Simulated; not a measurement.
# MgS (F-43m): further runs

The runs below take MgS through relaxation of cell and atoms, with PBEsol.

Program: an electronic-structure code. These are calculated values, not measurements. Logs are shortened: lines on timing, memory, paths and dates and some standing lists are left out, and cuts for length are marked.

## Step 1: Starting point

Symmetry: F-43m, No. 216, cubic system. Conventional cell: a = 5.666 Å, b = 5.666 Å, c = 5.666 Å, α = 90.00°, β = 90.00°, γ = 90.00°. S (site symmetry -43m) is surrounded by 4 Mg at 2.45 Å. Mg (site symmetry -43m) is surrounded by 4 S at 2.45 Å.

The cell comes from a database or a generator and needn't be the stable form of this composition.

## Step 2: Relaxation of cell and atoms, PBEsol, target pressure 20 GPa, at which the enthalpy is minimised

Contents of input.yaml:

```yaml
crystal:
  lattice:
    - [0.0, 2.8331200468, 2.8331200468]
    - [2.8331200468, 0.0, 2.8331200468]
    - [2.8331200468, 2.8331200468, 0.0]
  atoms:
    - { symbol: S, position: [0.25, 0.25, 0.25] }
    - { symbol: Mg, position: [0.0, 0.0, 0.0] }
hamiltonian:
  xc: pbesol
  pseudopotentials: { kind: paw }
kpoints:
  mp_grid: { grid: [8, 8, 8] }
scf:
  occupations: { method: fermi_dirac, width: 0.05 }
output:
  forces: true
  stress: true
  eigenvalues: true
relax:
  f_tol: 0.01
  max_steps: 40
  cell: { stress_tol: 0.05, p_target: 20.0 }
```

Potentials or basis: built-in PAW.

The run is started by

```
$ dft run input.yaml --threads 2 --pin off --max-ram 5632MiB --backend cpu --events-out ev --progress --plain --runs-dir out
```

Log:

```text
Warning: RAYON_NUM_THREADS=2 ignored (pool sized by the plan → 2); use --threads N
Engine: dft, aarch64-unknown-linux-gnu
Pseudopotentials: kind: paw
Pseudopotential: S, paw, valence charge 6, recommended cutoff 420 eV (normal), S.paw
Pseudopotential: Mg, paw, valence charge 10, recommended cutoff 420 eV (normal), Mg.paw
Functional definition: PBEsol
  exchange = pbesol_x
  correlation = pbesol_c
Crystal: 2 atoms, lattice volume = 45.480 Å³
Basis set: ecut = 420 eV, 893 PW (Γ), exchange–correlation on 54×54×54 points (8 copies of the dense FFT grid, shifted against one another)
Bands: 12, of which v1, the nominal top of the filled ones, is band 8 counted from 1 (7 counted from 0)
Symmetry: 24 space group operations
Space group: F-43m (ITA 216), of the structure as read, at distance tolerance 3.6e-5 Å
k-points: 29 of 512 (time reversal used)
Non-local potential: S, projectors of the file, l = 0: 2, l = 1: 2, l = 2: 2
Non-local potential: Mg, projectors of the file, l = 0: 3, l = 1: 2, l = 2: 1
PAW form: soft (Blöchl's): semilocal exchange-correlation on the pseudo side does not see the compensation charge
PAW frozen core: S, regenerated for the run's functional, and the local potential with it (the file was generated under x = pbe(κ = 0.804, μ = 0.2195149727645171), c = pbe(β = 0.06672455060314922))
PAW frozen core: Mg, regenerated for the run's functional, and the local potential with it (the file was generated under x = pbe(κ = 0.804, μ = 0.2195149727645171), c = pbe(β = 0.06672455060314922))
PAW one-centre angular grid: S, 110 points (default); XC on 64 Gauss nodes
PAW one-centre angular grid: Mg, 110 points (default); XC on 64 Gauss nodes
Initial density: superposition of atomic densities (neutral atoms: chi_scale 0, normalization atom), corrected by the library's trained network
Initial wavefunctions: pseudopotential atomic-orbital guess
Functional: x = pbesol(κ = 0.804, μ = 0.12345679012345678), c = pbesol(β = 0.046)
SCF iter   1: F=—  HF=-2799.764811 eV  |F-HF|=—  |Δ(HF+E_count)|=         —  Δρ=3.16e-3  dr2=7.45e-3  ethr=1.77e-3  ⟨swp⟩=6.5  Hψ=2147  notcnv=0
preconditioner: auto → none  [insulator: Δε(μ)=3.238 eV  Ē_g=10.988 eV  σ=0.050 eV  W_gap=1.00  n_scr=14 (ndim 8)  ℏωp=15.6 eV  f_vac=0.016  D(μ)=0.00/eV (n_scr^D=0)  ε∞_Penn≈3.0]
SCF iter   2: F=—  HF=-2799.761503 eV  |F-HF|=—  |Δ(HF+E_count)|=   3.31e-3  Δρ=9.26e-4  dr2=2.40e-4  ethr=4.66e-5  ⟨swp⟩=2.2  Hψ=718  notcnv=0
SCF iter   3: F=—  HF=-2799.761498 eV  |F-HF|=—  |Δ(HF+E_count)|=   4.30e-6  Δρ=3.25e-4  dr2=3.37e-5  ethr=1.50e-6  ⟨swp⟩=2.1  Hψ=452  notcnv=0
SCF iter   4: F=—  HF=-2799.761518 eV  |F-HF|=—  |Δ(HF+E_count)|=   1.94e-5  Δρ=5.81e-5  dr2=8.48e-7  ethr=2.11e-7  ⟨swp⟩=2.0  Hψ=428  notcnv=0
[... 50 lines left out ...]
iter 1 solved again at ethr=1.04e-7 eV; its pass at ethr=3.10e-3 eV (dr2=1.66e-5 eV) is discarded
SCF iter   1: F=—  HF=-2799.297144 eV  |F-HF|=—  |Δ(HF+E_count)|=         —  Δρ=6.79e-5  dr2=1.49e-7  ethr=1.04e-7  ⟨swp⟩=3.0  Hψ=3040  notcnv=0
preconditioner: auto → none  [insulator: Δε(μ)=3.418 eV  Ē_g=12.122 eV  σ=0.050 eV  W_gap=1.00  n_scr=8 (ndim 8)  ℏωp=17.5 eV  f_vac=0.001  D(μ)=0.00/eV (n_scr^D=0)  ε∞_Penn≈3.1]
SCF iter   2: F=—  HF=-2799.297130 eV  |F-HF|=—  |Δ(HF+E_count)|=   1.36e-5  Δρ=3.39e-5  dr2=3.80e-8  ethr=9.32e-10  ⟨swp⟩=2.0  Hψ=551  notcnv=0
SCF iter   3: F=—  HF=-2799.297130 eV  |F-HF|=—  |Δ(HF+E_count)|=   2.78e-7  Δρ=2.84e-6  dr2=1.39e-9  ethr=2.37e-10  ⟨swp⟩=2.6  Hψ=568  notcnv=0
SCF iter   4: F=—  HF=-2799.297130 eV  |F-HF|=—  |Δ(HF+E_count)|=   1.13e-9  Δρ=7.07e-7  dr2=9.94e-11  ethr=8.72e-12  ⟨swp⟩=2.0  Hψ=464  notcnv=0
SCF iter   5: F=-2799.297130 eV  HF=-2799.297130 eV  |F-HF|=2.73e-12  |Δ(HF+E_count)|=  5.09e-11  Δρ=1.47e-7  dr2=2.50e-12  ethr=1.00e-12  ⟨swp⟩=6.0  Hψ=1354  notcnv=0
SCF 6 converged in 5 iterations: F = -2799.297130 eV  dr2 = 2.50e-12
relax step   6: F+E_penalty+E_count = -2799.29713026 eV  Δ(F+E_penalty+E_count) = +3.174e-4 eV  max|allowed force component| = 7.112e-17 eV/Å  Δτ_max = 0.0000 Å  P = +19.997 GPa  Ω = 36.162 Å³  stress off target by 3.06e-3 GPa  SCF on the basis re-selected at this cell (its energy is not comparable with the rows above)  (5 SCF iters)
basis re-selected at this cell: Δ(F+E_penalty+E_count) = +3.174e-4 eV, ΔP = +0.004 GPa vs the last step (what re-selecting the basis moved, of the pressure what is left beyond the Pulay correction that the steps carried, after the strain that the cell walked since its last selection, with what the two solves' SCF thresholds leave and, on support functions, any second-order correction that the steps lacked; it is no measure of the basis error at this ecutwfc). The dense FFT grid was sized anew with the basis: this SCF ran on 25×25×25 points, the steps before it on 27×27×27, so part of this shift can come from that change (see relax.cell in the input reference). This SCF's stress stands 3.06e-3 GPa from its target on what of the cell is left free (relax.cell.stress_tol is 5.00e-2 GPa) and its largest allowed force component is 7.11e-17 eV/Å (relax.f_tol is 1.00e-2 eV/Å): within both
SCF converged after 5 iterations
Free energy (F): -2799.297130 eV
Harris-Foulkes:  -2799.297130 eV  (|F-HF|=2.73e-12)
Internal energy: -2799.297130 eV  (E = F + TS)
E sigma→0 (E₀):  -2799.297130 eV
Fermi energy:    6.946212 eV
--- Per-component energies (eV) ---
  E_band       = -333.702143
  E_kinetic    = 189.434394
  E_local      = -1778.228921  (includes V_loc(G=0)·N_el)
  E_nonlocal   = 124.985077
  E_hartree    = 644.225832
  E_xc         = -128.134577
  E_vxc        = -128.938472  (∫ρ·V_xc dr)
  E_paw        = -864.483195  (= ΣΔE_a)
  E_vpaw       = -29.405875  (= ΣTr[D̂ρ^β])
  E_aug_tail   = 0.000002  (compensation charges beyond the density's cutoff)
  E_ewald      = -987.216554
  E_core_change = 0.120812  (= ΣΔE_core)
  E_smearing   = -0.000000  (= −TS)
  E_closure    = 0.000000  (closes the sum)
  Σ components = -2799.297130   (vs F -2799.297130, Δ=0.00e0)
--- Forces (eV/Å), atoms counted from 1 ---
  atom   1  S     -0.00000000    -0.00000000    -0.00000000
  atom   2  Mg    -0.00000000    -0.00000000    -0.00000000
  max |Σ_I F_I| component: 1.45e-16 eV/Å
--- Stress (GPa, compression-positive) ---
       19.996938       0.000000       0.000000
        0.000000      19.996938       0.000000
        0.000000       0.000000      19.996938
  P = ⅓ Tr σ = 19.9969 GPa (199.969 kbar)
--- Band table (eV; the first three rows and the last of 29) ---
  k-point 0: bands = ["-67.6227", "-34.5729", "-34.5729", "-34.5729", "-6.9619", "5.2022", "5.2022", "5.2022", "9.6990", "13.5671", "13.5671", "13.5671"]
  k-point 1: bands = ["-67.6227", "-34.5742", "-34.5731", "-34.5731", "-6.8269", "4.3685", "5.1357", "5.1357", "10.4061", "13.4695", "13.7826", "13.7826"]
  k-point 2: bands = ["-67.6225", "-34.5773", "-34.5736", "-34.5736", "-6.4681", "2.8743", "4.9874", "4.9874", "11.0914", "13.7013", "13.7013", "13.8602"]
  k-point 28: bands = ["-67.6222", "-34.5798", "-34.5778", "-34.5761", "-5.4575", "2.4032", "2.6720", "3.3894", "10.6737", "13.5809", "14.4142", "14.4295"]
--- Relaxed structure (5 steps of the walk, 5 accepted, 1 SCFs on fresh bases) ---
  F+E_penalty+E_count = -2799.29713026 eV   max|allowed force component| = 7.112e-17 eV/Å   (the final SCF, on the basis selected at the relaxed cell)
  cell:  # Å, volume = 36.1623 Å³
    - [2.4067875719858704e-33, 2.6246733880732194, 2.6246733880732194]
    - [2.6246733880732194, 1.3202996333367078e-32, 2.6246733880732194]
    - [2.6246733880732194, 2.6246733880732194, 8.158577249831995e-33]
  atoms:
    - { symbol: S, position: [0.24999999999999997, 0.24999999999999997, 0.24999999999999997] }
    - { symbol: Mg, position: [-1.2802733389381676e-33, 8.780635731655573e-34, 1.2972681177736301e-33] }
```

It took 5.3 s on 2 threads of Arm Neoverse V2, shared host; peak memory 0.3 GiB.

What came out:

```
Free energy                                            : -2799.2971 eV
Relaxed volume                                         : 18.08 Å³/atom
Relaxed cell                                           : a = 3.712 Å, b = 3.712 Å, c = 3.712 Å, α = 60.00°, β = 60.00°, γ = 60.00°
Space group after relaxing (to 0.05 Å)                 : F-43m (No. 216)
Energy change on relaxing (the enthalpy is what falls) : +232.2 meV/atom
Ionic steps                                            : 6
Pressure after relaxing                                : 20.0 GPa
Band gap on the k mesh                                 : 3.42 eV, indirect (least direct gap 4.50 eV)
```

The path:
```tsv
step	energy change (eV)	largest force (eV/Å)	volume (Å³)
1	0.0000	0.0000	45.48
2	0.1808	0.0000	39.15
3	0.5865	0.0000	35.26
4	0.4559	0.0000	36.23
5	0.4641	0.0000	36.16
6	0.4644	0.0000	36.16
```

Final structure:
```cif
data_structure
_symmetry_space_group_name_H-M 'P 1'
_symmetry_Int_Tables_number 1
_cell_length_a 3.7118
_cell_length_b 3.7118
_cell_length_c 3.7118
_cell_angle_alpha 60.000
_cell_angle_beta 60.000
_cell_angle_gamma 60.000
_cell_volume 36.16
loop_
_atom_site_label
_atom_site_type_symbol
_atom_site_fract_x
_atom_site_fract_y
_atom_site_fract_z
_atom_site_occupancy
S1 S 0.25000 0.25000 0.25000 1
Mg1 Mg 0.00000 0.00000 0.00000 1
```

Caveat: the volume moved by over 15 %; the plane-wave basis is chosen anew once the cell has moved, so the energies of steps on either side of that aren't comparable; the PAW data sets come from PBE, with cores solved anew for the run's functional, which leaves a small shift of forces and pressure.

## Step 3: Relaxation of cell and atoms, PBEsol, target pressure 30 GPa, at which the enthalpy is minimised

Edit input.yaml of step 2 so:

```diff
@@ -22,2 +22,2 @@
   max_steps: 40
-  cell: { stress_tol: 0.05, p_target: 20.0 }
+  cell: { stress_tol: 0.05, p_target: 30.0 }
```

Potentials or basis: built-in PAW.

The run is started by

```
$ dft run input.yaml --threads 2 --pin off --max-ram 5632MiB --backend cpu --events-out ev --progress --plain --runs-dir out
```

Run time: 5.1 s. Hardware: 2 threads of Arm Neoverse V2, shared host; peak memory 0.3 GiB.

Results (log left out):

| Property | Result |
| --- | --- |
| Free energy | -2798.9276 eV |
| Relaxed volume | 16.89 Å³/atom |
| Relaxed cell | a = 3.628 Å, b = 3.628 Å, c = 3.628 Å, α = 60.00°, β = 60.00°, γ = 60.00° |
| Space group after relaxing (to 0.05 Å) | F-43m (No. 216) |
| Energy change on relaxing (the enthalpy is what falls) | +417.0 meV/atom |
| Ionic steps | 6 |
| Pressure after relaxing | 30.0 GPa |
| Band gap on the k mesh | 3.29 eV, indirect (least direct gap 4.72 eV) |

The path:
| step | energy change (eV) | largest force (eV/Å) | volume (Å³) |
| --- | --- | --- | --- |
| 1 | 0.0000 | 0.0000 | 45.48 |
| 2 | 0.1808 | 0.0000 | 39.15 |
| 3 | 0.8985 | 0.0000 | 33.43 |
| 4 | 0.8225 | 0.0000 | 33.83 |
| 5 | 0.8335 | 0.0000 | 33.77 |
| 6 | 0.8339 | 0.0000 | 33.77 |

Final structure:
```
CELL_PARAMETERS angstrom
0.00000 2.56549 2.56549
2.56549 0.00000 2.56549
2.56549 2.56549 0.00000
ATOMIC_POSITIONS crystal
S 0.25000 0.25000 0.25000
Mg 0.00000 0.00000 0.00000
```

Levels at points of the mesh, in eV from the valence-band top:
| k point | band 4 | band 5 | band 6 | band 7 | band 8 | band 9 | band 10 | band 11 | band 12 |
| --- | --- | --- | --- | --- | --- | --- | --- | --- | --- |
| (0.00, 0.00, 0.00) | -39.66 | -12.49 | 0.00 | 0.00 | 0.00 | 4.90 | 8.51 | 8.51 | 8.51 |
| (0.00, 0.00, -0.50) | -39.66 | -11.22 | -4.36 | -0.42 | -0.42 | 5.98 | 7.80 | 7.80 | 9.76 |
| (0.00, -0.50, -0.50) | -39.66 | -10.79 | -3.84 | -1.43 | -1.43 | 3.29 | 5.73 | 14.28 | 14.42 |

Caveat: the volume moved by over 15 %; the plane-wave basis is chosen anew once the cell has moved, so the energies of steps on either side of that aren't comparable; the PAW data sets come from PBE, with cores solved anew for the run's functional, which leaves a small shift of forces and pressure. A k mesh can miss the band edges.
